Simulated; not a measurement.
## Levels of theory for Pb3O4 (Pbam)

All numbers come from an electronic-structure code. The values are computed, non-magnetic, and not measurements.

Structure: Pb3O4 (Pbam) from a database structure, at its r2SCAN minimum. It is orthorhombic, Pbam (No. 55); conventional cell a = 6.960 Å, b = 9.944 Å, c = 3.449 Å, 17.05 Å³ an atom. Around Pb lie 4 O at 2.31–2.54 Å; around Pb lie 6 O at 2.16–2.23 Å; around O lie 4 Pb at 2.23–2.54 Å; around O lie 3 Pb at 2.16–2.31 Å.

```cif
data_structure
_symmetry_space_group_name_H-M 'P 1'
_symmetry_Int_Tables_number 1
_cell_length_a 6.9598
_cell_length_b 9.9441
_cell_length_c 3.4489
_cell_angle_alpha 90.000
_cell_angle_beta 90.000
_cell_angle_gamma 90.000
_cell_volume 238.70
loop_
_atom_site_label
_atom_site_type_symbol
_atom_site_fract_x
_atom_site_fract_y
_atom_site_fract_z
_atom_site_occupancy
Pb1 Pb 0.00799 0.80995 0.00000 1
Pb2 Pb 0.49201 0.30995 0.00000 1
Pb3 Pb 0.00000 0.50000 0.50000 1
Pb4 Pb 0.50799 0.69005 0.00000 1
Pb5 Pb 0.99201 0.19005 0.00000 1
Pb6 Pb 0.50000 0.00000 0.50000 1
O1 O 0.84447 0.59244 0.00000 1
O2 O 0.15553 0.40756 0.00000 1
O3 O 0.65553 0.09244 0.00000 1
O4 O 0.34447 0.90756 0.00000 1
O5 O 0.85022 0.30952 0.50000 1
O6 O 0.64978 0.80952 0.50000 1
O7 O 0.35022 0.19048 0.50000 1
O8 O 0.14978 0.69048 0.50000 1
```

Relaxed lattice by functional, symmetry kept:

| functional | k mesh | a (Å) | b (Å) | c (Å) | volume (Å³/atom) |
| --- | --- | --- | --- | --- | --- |
| PBE | 4×2×6 | 7.066 | 10.151 | 3.506 | 17.96 |
| r2SCAN | 4×2×6 | 6.960 | 9.944 | 3.449 | 17.05 |

On this one geometry the levels give:
```tsv
level	k mesh	gap (eV)	kind	edges	least direct gap (eV)
PBE	4×4×8	1.08	indirect	Z → X	1.62
PBE+SOC	4×4×8	1.04	indirect	Z → Γ–X (0.98)	1.59
r2SCAN	4×4×8	1.35	indirect	Z → Γ–X (0.98)	1.91
HSE06	2×2×4	1.88	indirect	Z → Γ–X (0.98)	2.58
PBE0	2×2×4	2.55	indirect	Z → Γ–X (0.98)	3.28
```
PBE, PBE+SOC: smearing of 0.02 eV; the others have fixed occupations.
Wave cutoffs: 420 eV, 500 eV (r2SCAN).
Points off the special ones are mesh points or PBE's searched band edges, reused at the other levels.

With HSE06 the valence top lies at Z and the conduction bottom at Γ–X (0.98 of the way from Γ), 1.88 eV higher; the smallest vertical gap, at Γ–X (0.80 of the way from Γ), is 2.58 eV. Spin-orbit coupling changes the PBE gap by -0.04 eV, to 1.04 eV.

r2SCAN covers 34 % of the step from PBE to HSE06. For gaps to 0.1 eV, spin-orbit coupling (up to 0.04 eV here) can be left out. Among these functionals the gap stays indirect.

r2SCAN (ground state on 4×2×6): ε∞: 5.34, 6.11 and 6.25 along x, y and z. Born charges, averaged over directions: Pb +3.04 to +4.14, O -2.58 to -2.53 e. The program notes that the ground state's band table doesn't vouch for all the bands that the response reads.

Only the levels marked +SOC include spin-orbit coupling.

The meshes of the hybrids are coarse, so their gaps aren't converged to the digits shown.

Time and hardware: 8 timed runs behind this (inputs of 14 atoms) needed 17 s to 3.2 min of wall time each (median 30 s), on one NVIDIA H100 GPU, with 2 threads of AMD EPYC 7R13 (Zen 3). Among them: PBE band structure, 17 s; r2SCAN relaxation, 26 s; PBE relaxation, 30 s; r2SCAN single point, 31 s; PBE0 single point, 78 s; HSE06 single point, 91 s. The times give a sense of scale, and aren't a controlled comparison. The hosts were shared, so the times are rough. The program was a development build.
